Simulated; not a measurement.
# ScF3 with Zr replacing Sc: do the settings matter for the field gradients?

This input was run with an electronic-structure code:

```yaml
crystal:
  lattice:
    - [-5.2444407498, -3.0278792786, 4.70307]
    - [5.2444407498, -3.0278792786, 4.70307]
    - [0.0, 6.0557585572, 4.70307]
  atoms:
    - { symbol: Zr, position: [0.5, 0.5, 0.5] }
    - { symbol: Sc, position: [0.0, 0.0, 0.5] }
    - { symbol: Sc, position: [0.0, 0.5, 0.0] }
    - { symbol: Sc, position: [0.5, 0.0, 0.0] }
    - { symbol: Sc, position: [0.0, 0.0, 0.0] }
    - { symbol: Sc, position: [0.5, 0.5, 0.0] }
    - { symbol: Sc, position: [0.5, 0.0, 0.5] }
    - { symbol: Sc, position: [0.0, 0.5, 0.5] }
    - { symbol: F, position: [0.44885, 0.25, 0.55115] }
    - { symbol: F, position: [0.94885, 0.75, 0.55115] }
    - { symbol: F, position: [0.94885, 0.25, 0.05115] }
    - { symbol: F, position: [0.44885, 0.75, 0.05115] }
    - { symbol: F, position: [0.55115, 0.44885, 0.25] }
    - { symbol: F, position: [0.05115, 0.94885, 0.25] }
    - { symbol: F, position: [0.05115, 0.44885, 0.75] }
    - { symbol: F, position: [0.55115, 0.94885, 0.75] }
    - { symbol: F, position: [0.25, 0.55115, 0.44885] }
    - { symbol: F, position: [0.75, 0.05115, 0.44885] }
    - { symbol: F, position: [0.75, 0.55115, 0.94885] }
    - { symbol: F, position: [0.25, 0.05115, 0.94885] }
    - { symbol: F, position: [0.55115, 0.75, 0.44885] }
    - { symbol: F, position: [0.05115, 0.25, 0.44885] }
    - { symbol: F, position: [0.05115, 0.75, 0.94885] }
    - { symbol: F, position: [0.55115, 0.25, 0.94885] }
    - { symbol: F, position: [0.44885, 0.55115, 0.75] }
    - { symbol: F, position: [0.94885, 0.05115, 0.75] }
    - { symbol: F, position: [0.94885, 0.55115, 0.25] }
    - { symbol: F, position: [0.44885, 0.05115, 0.25] }
    - { symbol: F, position: [0.75, 0.44885, 0.55115] }
    - { symbol: F, position: [0.25, 0.94885, 0.55115] }
    - { symbol: F, position: [0.25, 0.44885, 0.05115] }
    - { symbol: F, position: [0.75, 0.94885, 0.05115] }
total_charge: 1
kpoints:
  mp_grid: { grid: [3, 3, 3] }
scf:
  occupations: { method: fermi_dirac, width: 0.01 }
hamiltonian:
  xc: pbe
  pseudopotentials: { kind: paw }
output:
  forces: true
  stress: true
  populations: true
  efg:
    quadrupole_moments_barn: { Zr: -0.176, Sc: -0.22 }
    contact_densities: true
basis:
  ecutwfc: "14.7 Ry"
```

```sh
dft run input.yaml --threads 1 --pin off --max-ram 3072MiB --backend cpu --events-out ev --progress --plain --runs-dir out
```

It converged. Of its output the block on the nuclei alone is shown, without the SCF iterations, energies, forces and stress (one atom of each set):

```
--- PAW observables at the nuclei: V_zz in 10²¹ V/m², potentials from the cell's mean, atoms counted from 1 ---
  atom   1  Zr V_zz =    -2.309097   η = 0.0000   by run symmetry: allowed   C_q = +9.8267 MHz
            electrostatic potential = -5914.069376 V   contact ρ = 490532.248094 e/Å³
  atom   2  Sc V_zz =    -0.906336   η = 0.4196   by run symmetry: allowed   C_q = +4.8213 MHz
            electrostatic potential = -2361.449864 V   contact ρ = 48559.072245 e/Å³
  atom   5  Sc V_zz =    -0.822429   η = 0.0000   by run symmetry: allowed   C_q = +4.3750 MHz
            electrostatic potential = -2361.706965 V   contact ρ = 48559.080893 e/Å³
  atom   6  Sc V_zz =    +1.645929   η = 0.5753   by run symmetry: allowed   C_q = -8.7556 MHz
            electrostatic potential = -2360.876226 V   contact ρ = 48558.987948 e/Å³
  atom   9  F  V_zz =    +2.962168   η = 0.1878   by run symmetry: allowed
            electrostatic potential = -722.848556 V   contact ρ = 3133.588492 e/Å³
  atom  10  F  V_zz =    +3.159121   η = 0.3000   by run symmetry: allowed
            electrostatic potential = -724.236194 V   contact ρ = 3133.401512 e/Å³
  atom  11  F  V_zz =    +3.142873   η = 0.2077   by run symmetry: allowed
            electrostatic potential = -724.623758 V   contact ρ = 3133.375045 e/Å³
  atom  12  F  V_zz =    +3.152460   η = 0.2613   by run symmetry: allowed
            electrostatic potential = -724.220696 V   contact ρ = 3133.389647 e/Å³
```

**Question.** Can these gradients be trusted, and how do they compare with a run on standard settings?

**Answer.** Not as converged values. Against the standard input the change is `basis.ecutwfc`: not typed → 14.7 Ry. A site carries the number of its first atom; V_zz in 10²¹ V/m².

```tsv
site	atom	V_zz standard	η standard	V_zz here	η here
Zr	1	-2.62	0.00	-2.31	0.00
Sc2	2	-1.00	0.44	-0.91	0.42
Sc5	5	-0.88	0.00	-0.82	0.00
Sc6	6	1.96	0.52	1.65	0.58
F9	9	4.83	0.16	2.96	0.19
F10	10	4.97	0.27	3.16	0.30
F11	11	4.94	0.18	3.14	0.21
F12	12	4.96	0.24	3.15	0.26
```

The largest change of V_zz is on F9, from 4.83 to 2.96. In per cent, |V_zz| changes by -12 on Zr, -16 to -7 on Sc, -39 to -36 on F (all sites that start above 0.5). At these positions the changed run has forces up to 0.9 eV/Å, so its atoms aren't at their own equilibrium. Its pressure is 16 GPa, against 10 GPa in the reference run. SCF iterations: 8 and 9. New warnings: cutoff below recommended. In the changed run the cutoff of 200 eV lies below the one recommended for these PAW files, so its values aren't converged ones.

On the reference run: The defect repeats with the cell of 32 atoms, so it feels its images: sites between two images don't show the values beside a lone defect, and zeros or small values of η there can come from the images' arrangement. F and Sc carry a gradient in the pure host already, so the values there aren't the defect's effect alone. A uniform background compensates the cell's charge. Without spin–orbit coupling (the program notes it for Zr) the gradients can shift by some per cent, and by up to a factor of two, as the program warns. The cell keeps the host's lattice, where the PBE pressure is 10 GPa (in a charged cell this depends on the convention for the mean potential). The neighbours have not yet relaxed around the defect (largest force 0.58 eV/Å), so a real crystal will differ.

Time and hardware: of two timed runs behind this (inputs of 32 atoms), the shorter took 47 s of wall time and the longer 81 s, on one thread of Intel Xeon at 2.5 GHz (Skylake/Cascade Lake). The machines were shared with other jobs. The program was a development build.
